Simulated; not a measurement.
# GeSe2 — quadrupolar parameters

The cell is a Materials Project structure (computed, not necessarily an observed phase), atoms as given.

Space group Fdd2 (No. 43); a = 12.3291, b = 24.0320, c = 7.9416 Å.

```
site  Wyckoff  site symmetry       x       y       z
 Ge1       8a            ..2  0.2500  0.7500  0.7432
 Ge3      16b              1  0.3725  0.6102  0.7493
 Se7      16b              1  0.2809  0.6737  0.9349
Se11      16b              1  0.4112  0.7659  0.5787
Se15      16b              1  0.3118  0.6190  0.4624
```

One atom of each set is listed; the run and its k-mesh use a cell of 18 atoms with edges of 12.66, 7.33, 13.51 Å.

The numbers come from a DFT calculation (PBE, plane waves and PAW, scalar-relativistic, 420 eV cutoff, Γ-centred 5×5×5 k-points, Fermi–Dirac smearing 0.02 eV).

C_Q = eQV_zz/h, which is 24.18 MHz for Q = 1 b and V_zz = 10²¹ V/m²; η = (V_xx − V_yy)/V_zz.

73Ge: I = 9/2, Q = -196.0 mb. Nuclear quadrupole moments: year-2017 set (Pyykkö).

```json
{"site": "Ge1", "atoms": "2", "first shell": "4 Se at 2.41 Å", "V_xx, V_yy, V_zz (10²¹ V/m²)": "-0.044, -1.52, 1.57", "η": "0.94", "C_Q (MHz)": "-7.43"}
{"site": "Ge3", "atoms": "4", "first shell": "4 Se at 2.39–2.41 Å", "V_xx, V_yy, V_zz (10²¹ V/m²)": "0.090, 1.39, -1.48", "η": "0.88", "C_Q (MHz)": "6.99"}
{"site": "Se7", "atoms": "4", "first shell": "2 Ge at 2.40–2.41 Å, angle 100°", "V_xx, V_yy, V_zz (10²¹ V/m²)": "14.58, 29.8, -44.4", "η": "0.34", "C_Q (MHz)": "–"}
{"site": "Se11", "atoms": "4", "first shell": "2 Ge at 2.39–2.41 Å, angle 99°", "V_xx, V_yy, V_zz (10²¹ V/m²)": "16.69, 31.2, -47.9", "η": "0.30", "C_Q (MHz)": "–"}
{"site": "Se15", "atoms": "4", "first shell": "2 Ge at 2.40–2.41 Å, angle 102°", "V_xx, V_yy, V_zz (10²¹ V/m²)": "14.79, 29.3, -44.1", "η": "0.33", "C_Q (MHz)": "–"}
```

At Se7, Se11 and Se15 V_zz stands upright on the plane of its two bonds (within 4°) in each case.

Se has no stable isotope with a ground-state quadrupole moment in the table, so no C_Q is given.

Where η is near 1 the sign of V_zz means little.

Hardware: 1 thread of AMD EPYC 9R45 (Zen 5) (x86_64; 16 cores open to the job, memory cap 3.0 GiB, no GPU), a shared host with a load of 0.2 a core. Wall time 1.9 min, CPU time 1.9 min, peak memory 2.2 GiB.
